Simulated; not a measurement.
Here is a calculation.

Contents of input.yaml:

```yaml
crystal:
  lattice:
    - [3.6851279116, 0.0, 0.0]
    - [-1.8425639558, 3.1914143876, 0.0]
    - [0.0, 0.0, 6.6347506049]
  atoms:
    - { symbol: Te, position: [0.6666666667, 0.3333333333, 0.25166794] }
    - { symbol: Se, position: [0.3333333333, 0.6666666667, 0.76961768] }
    - { symbol: Ti, position: [0.0, 0.0, 0.97871539] }
hamiltonian:
  xc: pbe
  pseudopotentials: { kind: paw }
kpoints:
  mp_grid: { grid: [8, 8, 4] }
scf:
  occupations: { method: gaussian, width: 0.02 }
output:
  forces: true
  stress: true
  eigenvalues: true
```

Potentials or basis: built-in PAW.

Command:

```bash
$ dft run input.yaml --threads 2 --pin off --max-ram 5632MiB --backend cpu --events-out ev --progress --plain --runs-dir out
```

**Question.** Predict the band gap on the k mesh.

**Answer.** None (metal or under the smearing width).

**Question.** Predict the pressure.

**Answer.** 0.4 GPa.

**Question.** Estimate the largest force.

**Answer.** 0.174 eV/Å.

Forces on the atoms (eV/Å):
```
Te   0.000  0.000  0.174
Se   0.000  0.000 -0.104
Ti   0.000  0.000 -0.070
```

Caveat: this functional lacks dispersion, which binds the layers, so the pressure and a relaxed spacing across them are unreliable. Spin-orbit coupling is left out, which matters for the levels of Te.
